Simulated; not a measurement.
Runs of the program on Ti. The structure is hexagonal, space group P6_3/mmc (No. 194). The conventional cell has a = 2.950 Å, b = 2.950 Å, c = 4.680 Å, α = 90.00°, β = 90.00°, γ = 120.00°. Ti (site symmetry -6m2) has 12 Ti at 2.89 to 2.95 Å as nearest neighbours.

```csv
task,level,cell,k mesh,cutoff (eV),smearing,basis error allowed,mesh quality,gap on the mesh (eV),pressure (GPa),relaxed volume (Å³/atom)
single point,PBE,as given,10 × 10 × 6,220,gaussian 0.015 eV,0.001 eV/atom,not flagged,none,-1.4,-
band structure,r2SCAN,as given,10 × 10 × 6,220,fermi-dirac 0.05 eV,0.001 eV/atom,not flagged,-,(a),-
relaxation of cell and atoms,PBE+D4,relaxed,10 × 10 × 6,-,fermi-dirac 0.05 eV,0.001 eV/atom,not flagged,-,0.0,17.11
band structure,revPBE,as given,10 × 10 × 6,220,fermi-dirac 0.05 eV,0.001 eV/atom,not flagged,-,0.8,-
single point,PBE,as given,10 × 10 × 6,220,gaussian 0.027 eV,0.001 eV/atom,not flagged,none,-1.4,-
relaxation of cell and atoms,BLYP,relaxed,10 × 10 × 6,-,fermi-dirac 0.05 eV,0.001 eV/atom,not flagged,-,0.0,(b)
single point,PBE,as given,10 × 10 × 6,220,gaussian 0.05 eV,0.001 eV/atom,not flagged,none,-1.5,-
single point,PBE,as given,4 × 4 × 2,194,fermi-dirac 0.04 eV,0.003 eV/atom,coarse,none,-1.3,-
phonons,LDA,as given,7 × 7 × 5,232,fermi-dirac 0.05 eV,0.001 eV/atom,coarse,none,-,-
single point,PBE,as given,10 × 10 × 6,220,gaussian 0.018 eV,0.001 eV/atom,not flagged,none,-1.4,-
single point,PBE,as given,10 × 10 × 6,220,gaussian 0.026 eV,0.001 eV/atom,not flagged,none,-1.4,-
```

Alike in all rows: potentials or basis all-electron LAPW, scalar-relativistic; no spin polarisation.

**Question.** Estimate the missing entries.

**Answer.** (a) -2.1; (b) 17.79.

Caveats: some runs use coarse meshes; the k mesh is thin for a metal, which can move the energy by tens of meV per atom (some runs); a metal's response needs a denser mesh (some runs).

A gap of «none» marks a metal or a gap under the smearing width.

Wall times: PBE single point (6 runs, 2 atoms), 2 to 12 s each; revPBE band structure (2 atoms), 3 s; r2SCAN band structure (2 atoms), 3.3 s; PBE+D4 cell relaxation (2 atoms), 8.6 s; LDA phonon run, 38 s; BLYP cell relaxation (2 atoms), 49 s. They ran on one thread of AMD EPYC 9R45 (Zen 5) or Intel Xeon at 2.5 GHz (Skylake/Cascade Lake). Launch command: `dft run input.yaml --threads 1 --pin off --max-ram 3072MiB --backend cpu --events-out ev --progress --plain --runs-dir out`. The times give a sense of scale, and aren't a controlled comparison. The hosts were shared, and the program was a development build.
